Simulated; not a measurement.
# VN₂: moving N off its site

VN₂, I4/mcm, a = 4.261 Å, c = 4.911 Å. The structure is a COD entry; whether it is the stable form wasn't checked. The program: PBEsol, PAW, 420 eV, Γ-centred 16×16×16 mesh on 6 atoms, Gaussian smearing 0.15 eV; no spin polarisation.

```xyz
6
Lattice="-2.1303 2.1303 2.4553 2.1303 -2.1303 2.4553 2.1303 2.1303 -2.4553" Properties=species:S:1:pos:R:3 pbc="T T T"
V     0.0000    0.0000    1.2276
V     0.0000    0.0000    3.6829
N     2.6171    0.4868    0.0000
N     1.6435    0.4868    2.4553
N    -0.4868    1.6435    2.4553
N     0.4868    1.6435    0.0000
```

Atom 3 (N) moves by x along the unit vector (-0.707, -0.707, 0.000), with its periodic images; all else is held. y is the free energy of the cell over the start, F the force along the path summed over the moved atoms.

```
 x (Å) y (meV) F (eV/Å)
-0.100    152.3      2.86
-0.080    100.0      2.37
-0.060     57.7      1.85
-0.040     26.3      1.28
-0.020      6.7      0.67
 0.000      0.0      0.00
 0.040     29.7     -1.53
 0.060     68.9     -2.41
 0.080        ?         ?
 0.100    204.4     -4.43
```

Question: Fit y = c2 x² + c3 x³ + c4 x⁴ to the energies of the other rows, give the force constant, and predict energy and force of the missing row.

Answer: Least squares on the rows shown. y = 17449 x² + 26030 x³ + 38729 x⁴. The force constant is 2 c2 = 34.9 eV/Å² (for all images moving together, not for a lone atom). The force −dy/dx at the missing row is -3.37 eV/Å (computed -3.37). At x = 0.080 the fit asked for gives 126.6 meV. The run gave 126.5 meV, so the fit is 0.1 meV too high, a small miss on the scale of the series.

Cost: 10 runs of about 5.4 core-minutes in all, on Intel Xeon 6975P-C (Granite Rapids) (shared hosts).